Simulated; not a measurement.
In2Se3 (R3m): electronic heat capacity and spin susceptibility from the density of states

Theory: DFT PBE+D3(BJ), scalar-relativistic, plane waves, PAW.

Cutoff 420 eV; k points 12×12×12 on the computed 5-atom cell (Γ-centred); Gaussian smearing, width 0.10 eV; no spin polarisation.

Relaxed cell: R3m, a = 4.047 Å, b = 4.047 Å, c = 28.835 Å, α = 90.00°, β = 90.00°, γ = 120.00°, 5 atoms in the primitive cell. Whether it is the stable form of this composition wasn't checked.

The density of states at the Fermi level is 2.500 states/eV in the cell of 5 atoms (1 formula unit; both spins, tetrahedra on a 18×18×18 mesh).

Q: What Sommerfeld coefficient and Pauli susceptibility does this give?

A: Per formula unit N(E_F) = 2.500 states/eV. γ = (π²/3) k_B² N(E_F) N_A = 2.357 mJ/(mol K²) per state/eV, so γ = 5.9 mJ/(mol K²), a mole of formula units. χ_P = μ_B² N(E_F) N_A = 3.23×10⁻⁵ emu/mol per state/eV gives 8.1×10⁻⁵ emu/mol. This is the bare band result: a measured γ of the same phase is as a rule larger by a factor 1 + λ from phonons and spin fluctuations, the spin part of χ is larger by the Stoner factor, and a measured χ also holds orbital and core terms. N(E_F) at one energy is sensitive to the mesh where the density of states has sharp peaks.

Cost: 1 run of about 7.1 core-minutes, on Intel Xeon Platinum 8375C (Ice Lake) (shared hosts).